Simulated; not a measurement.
# VO2 (P4_2/mnm): settings compared

One crystal, VO2, is run at these levels: PBE, RPBE; tasks: band structure, single point, equation of state.

All numbers are computed with an electronic-structure code; they aren't measurements. Logs are shortened: lines on timing, memory, paths and dates and some standing lists are left out, and cuts for length are marked.

## (1) Starting point

The structure is tetragonal, space group P4_2/mnm (No. 136). The conventional cell has a = 4.507 Å, b = 4.507 Å, c = 3.044 Å, α = 90.00°, β = 90.00°, γ = 90.00°. V (site symmetry mmm) has 6 O at 1.91 to 1.99 Å as nearest neighbours. Around O (site symmetry m2m) lie 3 V at 1.91 to 1.99 Å.

The cell is a database's computed one.

## (2) Band structure, PBE, collinear spin, ferromagnetic start

Input file input.yaml:

```yaml
crystal:
  lattice:
    - [4.5072020454, 0.0, 0.0]
    - [0.0, 4.5072020454, 0.0]
    - [0.0, 0.0, 3.04445]
  atoms:
    - { symbol: V, position: [0.5, 0.5, 0.5], spin: 2.0 }
    - { symbol: V, position: [0.0, 0.0, 0.0], spin: 2.0 }
    - { symbol: O, position: [0.200358, 0.799642, 0.5] }
    - { symbol: O, position: [0.799642, 0.200358, 0.5] }
    - { symbol: O, position: [0.700358, 0.700358, 0.0] }
    - { symbol: O, position: [0.299642, 0.299642, 0.0] }
hamiltonian:
  xc: pbe
  pseudopotentials: { kind: paw }
magnetization:
  spin_polarized: true
kpoints:
  mp_grid: { grid: [6, 6, 9] }
  band_path:
    path:
      - [[0.0, 0.0, 0.0], [0.0, 0.5, 0.0], [0.5, 0.5, 0.0], [0.0, 0.0, 0.0], [0.0, 0.0, 0.5], [0.0, 0.5, 0.5], [0.5, 0.5, 0.5], [0.0, 0.0, 0.5]]
      - [[0.0, 0.5, 0.0], [0.0, 0.5, 0.5]]
      - [[0.5, 0.5, 0.0], [0.5, 0.5, 0.5]]
    npoints: 14
scf:
  occupations: { method: fermi_dirac, width: 0.05 }
  n_extra_bands: 15
output:
  forces: true
  stress: true
  eigenvalues: true
  fatbands: true
```

Potentials or basis: built-in PAW.

On the command line:

```console
dft run input.yaml --threads 2 --pin off --max-ram 5120MiB --backend cpu --events-out ev --progress --plain --runs-dir out
```

Output:

```text
Warning: RAYON_NUM_THREADS=2 ignored (pool sized by the plan → 2); use --threads N
scf.n_extra_bands = 15 over 25 filled bands (N_el = 50.0): the run solves 40 bands
Engine: dft, aarch64-unknown-linux-gnu
Pseudopotentials: kind: paw
Pseudopotential: V, paw, valence charge 13, recommended cutoff 420 eV (normal), V.paw
Pseudopotential: O, paw, valence charge 6, recommended cutoff 420 eV (normal), O.paw
Functional definition: PBE
  parameter kappa = 0.804
  parameter beta = 0.06672455060314922
  exchange = pbe_x(kappa = kappa, mu = beta*pi^2/3)
  correlation = pbe_c(beta = beta)
Crystal: 6 atoms, lattice volume = 61.848 Å³
Basis set: ecut = 420 eV, 1195 PW (Γ), exchange–correlation on 64×64×48 points (8 copies of the dense FFT grid, shifted against one another)
Bands: 40, of which v1, the nominal top of the filled ones, is band 25 counted from 1 (24 counted from 0)
Symmetry: 16 space group operations
Space group: P42/mnm (ITA 136), of the structure as read, at distance tolerance 4.0e-5 Å
Magnetic group: BNS 136.495 (UNI 1155), of the structure as read, at distance tolerance 4.0e-5 Å
k-points: 50 of 324
Non-local potential: V, projectors of the file, l = 0: 3, l = 1: 2, l = 2: 3, l = 3: 1
Non-local potential: O, projectors of the file, l = 0: 2, l = 1: 2, l = 2: 1
PAW form: soft (Blöchl's): semilocal exchange-correlation on the pseudo side does not see the compensation charge
PAW one-centre angular grid: V, 590 points (default); XC on 64 Gauss nodes
PAW one-centre angular grid: O, 110 points (default); XC on 64 Gauss nodes
Initial density: superposition of atomic densities (chi_scale 0.1, normalization cell, long waves kept (reshape's long-wave potential 0.00 eV rms))
Starting moments: Σ|m| = 4 μB on 2 of 6 sites
Initial wavefunctions: pseudopotential atomic-orbital guess
Functional: x = pbe(κ = 0.804, μ = 0.2195149727645171), c = pbe(β = 0.06672455060314922)
iter 1 solved again at ethr=2.60e-3 eV; its pass at ethr=3.10e-3 eV (dr2=1.30e0 eV) is discarded
SCF iter   1: F=—  HF=-8099.311206 eV  |F-HF|=—  |Δ(HF+E_count)|=         —  Δρ=4.89e-2 (↑4.33e-2 ↓4.89e-2)  dr2=1.30e0  dr2_m=8.70e-1  M=2.000 μB ∫|m|=2.487 μB  β_m=0.30  ethr=2.60e-3  ⟨swp⟩=1.6  Hψ=18747  notcnv=0
Mixer restart at iter 1: flushing history
preconditioner: auto → Kerker (q_TF=auto, 2.633 Å⁻¹)  [metal: Δε(μ)=0.013 eV  Ē_g=13.792 eV  σ=0.050 eV  W_gap=0.06  n_scr=18 (ndim 8)  ℏωp=27.5 eV  f_vac=0.000  D(μ)=5.38/eV (n_scr^D=66)]
spin=Collinear: Kerker preconditioning applied to the charge; magnetization (m = ρ↑ − ρ↓) channel mixes plain (no charge-response kernel on spin).
SCF iter   2: F=—  HF=-8098.647636 eV  |F-HF|=—  |Δ(HF+E_count)|=   6.64e-1  Δρ=3.66e-2 (↑2.72e-2 ↓3.66e-2)  dr2=6.72e-1  dr2_m=4.06e-1  M=2.000 μB ∫|m|=2.543 μB  β_m=0.58  ethr=2.60e-3  ⟨swp⟩=2.0  Hψ=5349  notcnv=0
SCF iter   3: F=—  HF=-8098.478998 eV  |F-HF|=—  |Δ(HF+E_count)|=   1.69e-1  Δρ=9.57e-3 (↑7.33e-3 ↓9.57e-3)  dr2=1.66e-1  dr2_m=1.33e-2  M=2.000 μB ∫|m|=2.592 μB  β_m=0.67  ethr=1.34e-3  ⟨swp⟩=2.9  Hψ=7547  notcnv=0
SCF iter   4: F=—  HF=-8098.454847 eV  |F-HF|=—  |Δ(HF+E_count)|=   2.42e-2  Δρ=3.27e-3 (↑3.27e-3 ↓2.99e-3)  dr2=3.35e-2  dr2_m=4.21e-4  M=2.000 μB ∫|m|=2.597 μB  β_m=0.84  ethr=3.33e-4  ⟨swp⟩=2.2  Hψ=5884  notcnv=0  defer=404
SCF iter   5: F=—  HF=-8098.463141 eV  |F-HF|=—  |Δ(HF+E_count)|=   8.29e-3  Δρ=2.07e-3 (↑2.07e-3 ↓1.30e-3)  dr2=6.56e-3  dr2_m=1.44e-4  M=2.000 μB ∫|m|=2.573 μB  β_m=0.92  ethr=6.70e-5  ⟨swp⟩=2.1  Hψ=6302  notcnv=0  defer=564
SCF iter   6: F=—  HF=-8098.464554 eV  |F-HF|=—  |Δ(HF+E_count)|=   1.41e-3  Δρ=6.13e-4 (↑6.13e-4 ↓4.12e-4)  dr2=5.91e-4  dr2_m=9.71e-6  M=2.000 μB ∫|m|=2.575 μB  β_m=0.88  ethr=1.31e-5  ⟨swp⟩=2.1  Hψ=7103  notcnv=0  defer=568
SCF iter   7: F=—  HF=-8098.464769 eV  |F-HF|=—  |Δ(HF+E_count)|=   2.15e-4  Δρ=4.18e-4 (↑4.18e-4 ↓3.10e-4)  dr2=3.37e-4  dr2_m=2.31e-6  M=2.000 μB ∫|m|=2.573 μB  β_m=0.94  ethr=1.18e-6  ⟨swp⟩=2.4  Hψ=5678  notcnv=0  defer=568
SCF iter   8: F=—  HF=-8098.464803 eV  |F-HF|=—  |Δ(HF+E_count)|=   3.47e-5  Δρ=1.05e-4 (↑1.05e-4 ↓5.87e-5)  dr2=1.25e-5  dr2_m=7.27e-7  M=2.000 μB ∫|m|=2.571 μB  β_m=0.97  ethr=6.74e-7  ⟨swp⟩=2.5  Hψ=6207  notcnv=0  defer=568
SCF iter   9: F=—  HF=-8098.464660 eV  |F-HF|=—  |Δ(HF+E_count)|=   1.43e-4  Δρ=1.57e-5 (↑1.57e-5 ↓1.11e-5)  dr2=2.95e-7  dr2_m=2.04e-8  M=2.000 μB ∫|m|=2.571 μB  β_m=0.99  ethr=2.49e-8  ⟨swp⟩=2.5  Hψ=6109  notcnv=0  defer=568
SCF iter  10: F=—  HF=-8098.464660 eV  |F-HF|=—  |Δ(HF+E_count)|=   3.27e-7  Δρ=3.95e-6 (↑3.95e-6 ↓2.19e-6)  dr2=1.08e-8  dr2_m=2.01e-9  M=2.000 μB ∫|m|=2.571 μB  β_m=0.99  ethr=5.89e-10  ⟨swp⟩=2.4  Hψ=6253  notcnv=0  defer=568
SCF iter  11: F=-8098.464660 eV  HF=-8098.464660 eV  |F-HF|=1.58e-9  |Δ(HF+E_count)|=   1.41e-8  Δρ=1.53e-6 (↑1.53e-6 ↓7.61e-7)  dr2=1.59e-9  dr2_m=2.52e-10  M=2.000 μB ∫|m|=2.571 μB  ethr=2.17e-11  ⟨swp⟩=5.3  Hψ=14808  notcnv=0
SCF 1 converged in 11 iterations: F = -8098.464660 eV  dr2 = 1.59e-9
NSCF: frozen V_eff on 129 k-points
SCF converged after 11 iterations
Magnetization: 2.0000 μB (26.0000 up, 24.0000 down)
Absolute magnetization: 2.5711 μB (∫|ρ↑−ρ↓|, with the PAW one-centre terms)
Spin contamination: 0.0489 ħ² per cell (⟨S²⟩ above its minimum at these occupations)
Per-site moments (μB) at R_I (Å): [(0.8593847623044021, 0.7878592977447664), (0.8593847623044016, 0.7878592977447664), (-0.0644688018194409, 0.7878592977447664), (-0.06446880181944067, 0.7878592977447664), (-0.06446880181944095, 0.7878592977447664), (-0.06446880181944094, 0.7878592977447665)]
Free energy (F): -8098.464660 eV
Harris-Foulkes:  -8098.464660 eV  (|F-HF|=1.58e-9)
Internal energy: -8098.420101 eV  (E = F + TS)
E sigma→0 (E₀):  -8098.442380 eV
Entropy (-TS):   -0.044560 eV (-7.427 meV/atom)
Fermi energy:    10.132841 eV
--- Per-component energies (eV) ---
  E_band       = -473.448762
  E_kinetic    = 1362.935755
  E_local      = -3594.895312  (includes V_loc(G=0)·N_el)
  E_nonlocal   = 91.788725
  E_hartree    = 1448.391970
  E_xc         = -553.539727
  E_vxc        = -703.973725  (∫ρ·V_xc dr)
  E_paw        = -2850.427489  (= ΣΔE_a)
  E_vpaw       = -526.098828  (= ΣTr[D̂ρ^β])
  E_aug_tail   = 0.010359  (compensation charges beyond the density's cutoff)
  E_ewald      = -4002.684383
  E_smearing   = -0.044560  (= −TS)
  E_closure    = -0.000000  (closes the sum)
  Σ components = -8098.464660   (vs F -8098.464660, Δ=0.00e0)
--- Forces (eV/Å), atoms counted from 1 ---
  atom   1  V     -0.00000000    -0.00000000    -0.00000000
  atom   2  V      0.00000000    -0.00000000     0.00000000
  atom   3  O     -0.16870016     0.16870016     0.00000000
  atom   4  O      0.16870016    -0.16870016    -0.00000000
  atom   5  O     -0.16870016    -0.16870016     0.00000000
  atom   6  O      0.16870016     0.16870016    -0.00000000
  max |Σ_I F_I| component: 8.33e-17 eV/Å
--- Stress (GPa, compression-positive) ---
       -2.948191       0.000000       0.000000
        0.000000      -2.948191       0.000000
        0.000000       0.000000     -20.726865
  P = ⅓ Tr σ = -8.8744 GPa (-88.744 kbar)
--- Band table (eV; the first three rows and the last of 100) ---
  k-point 0 ↑: bands = ["-55.8415", "-55.8332", "-29.6599", "-29.6599", "-29.6059", "-29.5844", "-29.5774", "-29.5774", "-9.4166", "-8.0147", "-7.5314", "-7.5314", "2.8625", "3.4280", "3.9178", "4.9889", "4.9889", "6.3445", "6.3445", "6.4969", "8.1612", "8.5852", "8.5852", "9.0839", "9.3499", "9.6472", "9.7991", "9.8086", "9.8086", "11.9944", "12.0318", "13.9737", "13.9737", "15.2582", "16.7677", "20.0906", "20.0906", "23.3671", "23.9529", "24.9440"]
  k-point 1 ↑: bands = ["-55.8396", "-55.8318", "-29.6557", "-29.6557", "-29.6263", "-29.6063", "-29.5762", "-29.5762", "-9.3162", "-7.9835", "-7.5611", "-7.5611", "3.0102", "3.5238", "4.0480", "4.8810", "4.8810", "6.1626", "6.5576", "6.5576", "7.5983", "8.2040", "8.2040", "8.9410", "9.6718", "9.7344", "9.8114", "10.1225", "10.1225", "11.9607", "12.1604", "13.7826", "13.7826", "15.1247", "17.0932", "20.5499", "20.5499", "23.4049", "23.9619", "25.0821"]
  k-point 2 ↑: bands = ["-55.8347", "-55.8284", "-29.6774", "-29.6614", "-29.6448", "-29.6448", "-29.5731", "-29.5731", "-9.0410", "-7.9211", "-7.6363", "-7.6363", "3.4043", "3.7649", "4.4306", "4.7609", "4.7609", "5.4804", "6.6369", "6.9354", "6.9354", "7.5180", "7.5180", "8.4459", "9.8633", "9.9495", "10.0605", "10.6314", "10.6314", "11.7542", "12.5231", "13.4263", "13.4263", "14.6508", "18.0319", "21.6452", "21.6452", "23.3127", "24.0039", "25.4781"]
  k-point 49 ↓: bands = ["-54.6718", "-54.6718", "-28.6220", "-28.6220", "-28.5931", "-28.5931", "-28.3641", "-28.3641", "-8.0893", "-8.0893", "-7.9885", "-7.9885", "3.9811", "3.9811", "4.0758", "4.0758", "5.4097", "5.4097", "6.2840", "6.2840", "7.4816", "7.4816", "8.2417", "8.2417", "11.4045", "11.4045", "11.6813", "11.6813", "11.7425", "11.7425", "13.6090", "13.6090", "14.3134", "14.3134", "20.8760", "20.8760", "23.1027", "23.1027", "23.7858", "23.7858"]
```

Run time: 21 s. Hardware: 2 threads of Arm Neoverse V2, shared host; peak memory 0.51 GiB.

What came out:

```yaml
Free_energy: -8098.4647 eV
Pressure: -8.9 GPa
Largest_force: 0.239 eV/Å
Band_gap_on_the_k_mesh: none (metal or under the smearing width)
Net_moment: 2.00 μB per cell
Absolute_moment: 2.57 μB per cell
Site_moments: V +0.86; O -0.06 μB
```

Forces on the atoms (eV/Å):
```
V    0.000  0.000  0.000
V    0.000  0.000  0.000
O   -0.169  0.169  0.000
O    0.169 -0.169  0.000
O   -0.169 -0.169  0.000
O    0.169  0.169  0.000
```

Stress tensor (GPa, compression positive):
```
 -2.95   0.00   0.00
  0.00  -2.95   0.00
  0.00   0.00 -20.73
```

Levels at the corners of the path, in eV from the Fermi level:
Spin up:
| point | band 23 | band 24 | band 25 | band 26 | band 27 | band 28 | band 29 | band 30 |
| --- | --- | --- | --- | --- | --- | --- | --- | --- |
| Γ | -1.55 | -1.05 | -0.78 | -0.49 | -0.33 | -0.32 | -0.32 | 1.86 |
| X | -1.81 | -1.81 | -0.14 | -0.14 | 0.39 | 0.39 | 0.93 | 0.93 |
| M | -2.37 | -2.37 | -0.72 | -0.72 | -0.29 | -0.29 | 1.33 | 1.33 |
| Γ | -1.55 | -1.05 | -0.78 | -0.49 | -0.33 | -0.32 | -0.32 | 1.86 |
| Z | -2.64 | -2.64 | 0.06 | 0.06 | 0.70 | 0.70 | 1.17 | 1.17 |
| R | -2.13 | -2.13 | -0.57 | -0.57 | 0.06 | 0.06 | 1.42 | 1.42 |
| A | -1.75 | -1.75 | 0.08 | 0.08 | 0.37 | 0.37 | 0.57 | 0.57 |
| Z | -2.64 | -2.64 | 0.06 | 0.06 | 0.70 | 0.70 | 1.17 | 1.17 |
| X | -1.81 | -1.81 | -0.14 | -0.14 | 0.39 | 0.39 | 0.93 | 0.93 |
| R | -2.13 | -2.13 | -0.57 | -0.57 | 0.06 | 0.06 | 1.42 | 1.42 |
| M | -2.37 | -2.37 | -0.72 | -0.72 | -0.29 | -0.29 | 1.33 | 1.33 |
| A | -1.75 | -1.75 | 0.08 | 0.08 | 0.37 | 0.37 | 0.57 | 0.57 |
Spin down:
```tsv
point	band 20	band 21	band 22	band 23	band 24	band 25	band 26	band 27	band 28	band 29
Γ	-3.68	-2.06	-1.67	-1.67	-1.23	0.64	0.77	0.79	0.88	0.88
X	-4.36	-3.22	-3.22	-1.95	-1.95	1.19	1.19	1.52	1.52	1.86
M	-3.30	-2.84	-2.84	-2.44	-2.44	0.63	0.63	0.90	0.90	2.13
Γ	-3.68	-2.06	-1.67	-1.67	-1.23	0.64	0.77	0.79	0.88	0.88
Z	-3.95	-3.78	-3.78	-2.67	-2.67	1.51	1.51	1.59	1.59	2.09
R	-3.79	-3.21	-3.21	-2.27	-2.27	0.55	0.55	1.55	1.55	2.27
A	-3.89	-2.63	-2.63	-1.85	-1.85	1.24	1.24	1.57	1.57	1.63
Z	-3.95	-3.78	-3.78	-2.67	-2.67	1.51	1.51	1.59	1.59	2.09
X	-4.36	-3.22	-3.22	-1.95	-1.95	1.19	1.19	1.52	1.52	1.86
R	-3.79	-3.21	-3.21	-2.27	-2.27	0.55	0.55	1.55	1.55	2.27
M	-3.30	-2.84	-2.84	-2.44	-2.44	0.63	0.63	0.90	0.90	2.13
A	-3.89	-2.63	-2.63	-1.85	-1.85	1.24	1.24	1.57	1.57	1.63
```

Caveat: the pressure holds a Pulay correction of +0.8 GPa for the finite cutoff; semilocal functionals often make such compounds metallic where correlation or magnetic order opens a gap, which also shifts bond lengths. With open d or f shells a metallic result of PBE can be an artefact of self-interaction; +U or a hybrid may open a gap.

(Part 1 of 2 ends here.)
